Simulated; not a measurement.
Crystal: TiCo.

```
Co Ti
1.0
     2.98611    0.00000    0.00000
     0.00000    2.98611    0.00000
     0.00000    0.00000    2.98611
Co Ti
1 1
Direct
  0.50000 0.50000 0.50000
  0.00000 0.00000 0.00000
```

The cell comes from a database or a generator and needn't be the stable form of this composition.

Base run:

| Property | Result |
| --- | --- |
| Program | unnamed code |
| Functional | PBE |
| Potentials or basis | built-in PAW |
| Cutoff | 420 eV (not typed: the program's choice for these potentials) |
| k mesh | 8 × 8 × 8 |
| Occupations | fermi-dirac, width 0.05 eV |
| Spin | collinear spin, ferromagnetic start |
| Starting moments | [4.0, 2.0] μB |
| Fixed moment | 6 μB |

Its results: pressure 43.8 GPa; site moments Co +2.86; Ti +1.92 μB.

Task: After a change of settings the same cell gave: pressure 18.7 GPa; site moments Co +2.10; Ti +1.07 μB. Which change was it?
A. fixed moment from 6 μB to 3.8 μB; moments at the start from [4.0, 2.0] to [2.53, 1.27]
B. fixed moment from 6 μB to 0.8 μB; moments at the start from [4.0, 2.0] to [0.53, 0.27]
C. fixed moment from 6 μB to 1.5 μB; moments at the start from [4.0, 2.0] to [1.0, 0.5]
D. fixed moment from 6 μB to 2.2 μB; moments at the start from [4.0, 2.0] to [1.47, 0.73]

Result: A.

Caveats: the total moment is fixed, so each spin has its own Fermi level; the thresholds are loose for stress; the pressure on the cell as given is tens of GPa (some runs).

Time and hardware: 7 timed runs behind this (PBE single point; inputs of 2 atoms) needed 1.8 to 2.4 s of wall time each (median 2.1 s), on 2 threads of Arm Neoverse V1. Launch command: `dft run input.yaml --threads 2 --pin off --max-ram 5632MiB --backend cpu --events-out ev --progress --plain --runs-dir out`. The hosts were shared, so the times are rough. The program was a development build.
